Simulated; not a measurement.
Wanted: the native input for a run.

* Task: relaxation of cell and atoms
* Functional: PBE
* Potentials or basis: built-in PAW
* Cutoff: 420 eV (not typed: the program's choice for these potentials)
* k mesh: 6 × 6 × 10
* Occupations: fermi-dirac, width 0.05 eV
* Spin: no spin polarisation

The system is SiO2.

```xyz
6
Lattice="4.2332 0.0000 0.0000 0.0000 4.2332 0.0000 0.0000 0.0000 2.6935" Properties=species:S:1:pos:R:3 pbc="T T T"
Si    0.0000    0.0000    0.0000
Si    2.1166    2.1166    1.3467
O     3.4155    0.8177    1.3467
O     1.2989    1.2989    0.0000
O     0.8177    3.4155    1.3467
O     2.9343    2.9343    0.0000
```

The cell comes from a database or a generator and needn't be the stable form of this composition.

One way to write it, as run:

input.yaml

```yaml
crystal:
  lattice:
    - [4.233169, 0.0, 0.0]
    - [0.0, 4.233169, 0.0]
    - [0.0, 0.0, 2.693495]
  atoms:
    - { symbol: Si, position: [0.0, 0.0, 0.0] }
    - { symbol: Si, position: [0.5, 0.5, 0.5] }
    - { symbol: O, position: [0.806839, 0.193161, 0.5] }
    - { symbol: O, position: [0.306839, 0.306839, 0.0] }
    - { symbol: O, position: [0.193161, 0.806839, 0.5] }
    - { symbol: O, position: [0.693161, 0.693161, 0.0] }
hamiltonian:
  xc: pbe
  pseudopotentials: { kind: paw }
kpoints:
  mp_grid: { grid: [6, 6, 10] }
scf:
  occupations: { method: fermi_dirac, width: 0.05 }
output:
  forces: true
  stress: true
  eigenvalues: true
  write_density: true
  write_potential: true
  elf: true
  volumetric_format: npy
relax:
  f_tol: 0.01
  max_steps: 40
  cell: { stress_tol: 0.05 }
```

Potentials or basis: built-in PAW.

The run is started by

```console
$ dft run input.yaml --threads 2 --pin off --max-ram 5632MiB --backend cpu --events-out ev --progress --plain --runs-dir out
```

It gave:

* Relaxed volume: 8.05 Å³/atom
* Relaxed cell: a = 4.236 Å, b = 4.236 Å, c = 2.691 Å, α = 90.00°, β = 90.00°, γ = 90.00°
* Space group after relaxing (to 0.05 Å): P4_2/mnm (No. 136)
* Energy gained by relaxing: 0.0 meV/atom
* Ionic steps: 5
* Pressure after relaxing: 0.0 GPa
* Band gap on the k mesh: 5.04 eV, direct

Caveat: the plane-wave basis is chosen anew once the cell has moved, so the energies of steps on either side of that aren't comparable; the pressure holds a Pulay correction of +1.0 GPa for the finite cutoff.

Wall time 13 s on 2 threads of Arm Neoverse V1 (shared host), peak memory 0.35 GiB.
